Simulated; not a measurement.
**Structure relaxation of Ca2InPt2**

All numbers below come from DFT PBEsol, scalar-relativistic, plane waves, PAW. Cutoff 420 eV, Γ-centred k mesh, Gaussian smearing, no spin polarisation in the final step.

The start is a database structure of Ca2InPt2, space group C2/c (No. 15).

```yaml
crystal:
  lattice:
    - [5.05382, -2.85204, 0.00000]
    - [5.05382, 2.85204, 0.00000]
    - [-2.05983, 0.00000, 7.88218]
  atoms:
    - { symbol: Ca, position: [0.20341, 0.49926, 0.35103] }
    - { symbol: Ca, position: [0.50074, 0.79659, 0.14897] }
    - { symbol: Ca, position: [0.79659, 0.50074, 0.64897] }
    - { symbol: Ca, position: [0.49926, 0.20341, 0.85103] }
    - { symbol: In, position: [0.84809, 0.15191, 0.25000] }
    - { symbol: In, position: [0.15191, 0.84809, 0.75000] }
    - { symbol: Pt, position: [0.00251, 0.72415, 0.99696] }
    - { symbol: Pt, position: [0.27585, 0.99749, 0.50304] }
    - { symbol: Pt, position: [0.99749, 0.27585, 0.00304] }
    - { symbol: Pt, position: [0.72415, 0.00251, 0.49696] }
```

Steps on the 8×8×6 mesh (10 atoms). 4 of 6 steps are shown, and the free energy counts from the last. Trial steps that were taken back and renewals of the plane-wave basis can be among the rows.

```csv
step,ΔF (meV/atom),V (Å³/atom),P (GPa),largest force component (eV/Å)
1,4.2,22.72,-2.13,0.085
2,3.3,21.63,2.18,0.182
3,-0.1,22.14,-0.09,0.012
6,0.0,22.10,0.00,0.001
```

A final relaxation ran on a 8×8×6 mesh. The relaxed crystal, C2/c (No. 15):

Space group C2/c (No. 15). a = 9.998 Å, b = 5.634 Å, c = 8.114 Å, α = 90.00°, β = 104.69°, γ = 90.00°
```
atom site symmetry x y z
  Ca    8f         1  0.8512  0.6489  0.3510
  In    4e         2  0.0000  0.1544  0.2500
  Pt    8f         1  0.8640  0.8611  0.9970
```

- Volume per atom: 22.10 Å³
- Density: 8.79 g/cm³
- Energy over the elements: -0.86 eV/atom
- Gap on the 8×8×6 mesh: 0 eV (a metal)

Energies over the elements count from the elements' standard structures at the same level, with no empirical corrections.

The final run used a 8×8×6 mesh on its 10-atom cell and 0.10 eV smearing. The k mesh leaves about 4 meV/atom of noise in metals. Spin–orbit coupling is left out.

A structure relaxed within its symmetry needn't be a true minimum.

Cost: 2 runs of about 4.2 core-minutes in all, on AMD EPYC 9R45 (Zen 5) (shared hosts).